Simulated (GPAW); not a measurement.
The system is Mg2Ge.

```xyz
3
Lattice="0.0000 3.1890 3.1890 3.1890 0.0000 3.1890 3.1890 3.1890 0.0000" Properties=species:S:1:pos:R:3 pbc="T T T"
Ge    0.0000    0.0000    0.0000
Mg    4.7835    4.7835    4.7835
Mg    1.5945    1.5945    1.5945
```

Base run:

* Program: GPAW 26.7.0
* Functional: RPBE
* Potentials or basis: PAW data sets generated in the run's folder for this functional
* Cutoff: 650 eV
* Basis: pw
* k mesh: 6 × 6 × 6
* Occupations: fermi-dirac, width 0.05 eV
* Spin: no spin polarisation

Its results: band gap on the k mesh 0.15 eV, indirect (least direct gap 1.18 eV); pressure 2.6 GPa.

The run is repeated on the same cell with these changes: functional from RPBE to PBE; potentials or basis from PAW data sets generated in the run's folder for this functional to GPAW PAW data sets (gpaw-data 1.2.1); cutoff from 650 eV to 600 eV. What comes out?

Band gap on the k mesh 0.13 eV, indirect (least direct gap 1.08 eV); pressure 1.1 GPa.

Caveats: the cutoff is short for stress and forces, so pressures can be off by a GPa or more.

A k mesh can miss the band edges.

Wall times with 3 atoms in the input: RPBE single point, 19 s on one thread of Arm Neoverse V1; PBE single point, 28 s on one thread of Intel Xeon Platinum 8259CL (Skylake/Cascade Lake). Each time covers all that its run computed. The hosts were shared with other jobs, which can slow a run.
